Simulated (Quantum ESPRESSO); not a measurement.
SiO2, 12 atoms in the cell. The typed cell holds 12 atoms: a = 6.939 Å, b = 6.939 Å, c = 6.939 Å, α = 131.72°, β = 131.72°, γ = 70.68°. The cell comes from a database or a generator and needn't be the stable form of this composition. The cell isn't the ideal one: atoms moved at random, drawn with an rms of 0.1 Å.

```yaml
Program: Quantum ESPRESSO 7.5
Task: Berry-phase polarisation
Functional: RPBE
Potentials_or_basis: PseudoDojo 0.4.1 SR PBE standard
Cutoff: 1143 eV
Density_cutoff: 4572 eV
k_mesh: 3 × 3 × 3
Occupations: fermi-dirac, width 0.05 eV
Spin: no spin polarisation
Mixing_beta: 0.5
Most_SCF_iterations: 120
SCF_threshold: 2.4e-09 Ry
k_points_per_string: 8 × 8 × 8
```

Potentials or basis: PseudoDojo 0.4.1 SR PBE standard.

Command:

```sh
$ OMP_NUM_THREADS=1 pw.x -in pw.in > pw.out
$ OMP_NUM_THREADS=1 pw.x -in scf2.in > scf2.out
$ OMP_NUM_THREADS=1 pw.x -in berry1.in > berry1.out
$ OMP_NUM_THREADS=1 pw.x -in berry2.in > berry2.out
$ OMP_NUM_THREADS=1 pw.x -in berry3.in > berry3.out
```

Hardware: 1 thread of Arm Neoverse V1 (shared host).

Problem. Estimate the wall time of this run.

Solution. Run time: 32 min on 1 thread of Arm Neoverse V1 (shared host), peak memory 0.49 GiB. Counts: scf iterations 14, k pools 1, bands 43, k points 14, g dense 127979.
